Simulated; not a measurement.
Write the native input for the program that does the following.

```yaml
Task: band structure
Functional: PBEsol
Potentials_or_basis: all-electron LAPW, scalar-relativistic
Cutoff: 237 eV (chosen from the basis error)
Basis_error_allowed: 0.002 eV/atom
k_mesh: 7 × 7 × 5
Occupations: fermi-dirac, width 0.05 eV
Spin: no spin polarisation
```

TePd:

```
Te Pd
1.0
     4.15210    0.00000    0.00000
    -2.07605    3.59582    0.00000
     0.00000    0.00000    5.67190
Te Pd
2 2
Direct
  0.66667 0.33333 0.75000
  0.33333 0.66667 0.25000
  0.00000 0.00000 0.50000
  0.00000 0.00000 0.00000
```

The input as run:

input.yaml

```yaml
crystal:
  lattice:
    - [4.1521, 0.0, 0.0]
    - [-2.07605, 3.5958240791, 0.0]
    - [0.0, 0.0, 5.6719]
  atoms:
    - { symbol: Te, position: [0.6666666667, 0.3333333333, 0.75] }
    - { symbol: Te, position: [0.3333333333, 0.6666666667, 0.25] }
    - { symbol: Pd, position: [0.0, 0.0, 0.5] }
    - { symbol: Pd, position: [0.0, 0.0, 0.0] }
kpoints:
  mp_grid: { grid: [7, 7, 5] }
  band_path:
    path:
      - [0.0, 0.0, 0.0]
      - [0.5, 0.0, 0.0]
      - [0.3333333333, 0.3333333333, 0.0]
      - [0.0, 0.0, 0.0]
      - [0.0, 0.0, 0.5]
      - [0.5, 0.0, 0.5]
      - [0.3333333333, 0.3333333333, 0.5]
      - [0.0, 0.0, 0.5]
    npoints: 8
scf:
  occupations: { method: fermi_dirac, width: 0.05 }
hamiltonian:
  xc: pbesol
  pseudopotentials: { kind: all_electron, lapw: { basis_error: 0.002 } }
output:
  forces: true
  stress: true
  eigenvalues: true
```

Potentials or basis: all-electron LAPW, scalar-relativistic.

The run is started by

```bash
$ dft run input.yaml --threads 2 --pin off --max-ram 8192MiB --backend cpu --events-out ev --progress --plain --runs-dir out
```

Results of the run:

| Item | Value |
| --- | --- |
| Pressure | -0.7 GPa |
| Band gap along the path | none (metal or under the smearing width) |

Caveat: spin-orbit coupling is left out, which moves the levels of the heavy elements.

Run time: 43 s on 2 threads of Intel(R) Xeon(R) Processor @ 2.50GHz (Skylake/Cascade Lake), with other jobs on the host, peak memory 0.49 GiB.
